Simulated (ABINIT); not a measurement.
TlCl:

```xyz
2
Lattice="3.8340 0.0000 0.0000 0.0000 3.8340 0.0000 0.0000 0.0000 3.8340" Properties=species:S:1:pos:R:3 pbc="T T T"
Tl    0.0000    0.0000    0.0000
Cl    1.9170    1.9170    1.9170
```

Base run:

- Program: ABINIT 10.8.3 (patched build)
- Functional: HCTH407
- Potentials or basis: JTH PAW PBE v2.0
- Cutoff: 680 eV
- k mesh: 7 × 7 × 7
- Occupations: fermi-dirac, width 0.05 eV
- Spin: no spin polarisation

Its results: pressure 4.9 GPa.

**Question.** The run is repeated on the same cell with these changes: functional from HCTH407 to PBE; k mesh from 7 × 7 × 7 to 6 × 6 × 6. What comes out?

**Answer.** Pressure 1.0 GPa.

Several settings changed at once, so the effect can't be laid on one alone.

Caveats: the PAW data sets were made with another functional, which shifts forces and pressure a little (some runs).

Wall times with 2 atoms in the input: PBE single point, 22 s; HCTH407 band structure, 74 s. They ran on one thread of Arm Neoverse V2. Launch command: `abinit run.abi > log 2>&1`. This isn't a like-for-like benchmark. The hosts were shared, so the times are rough.
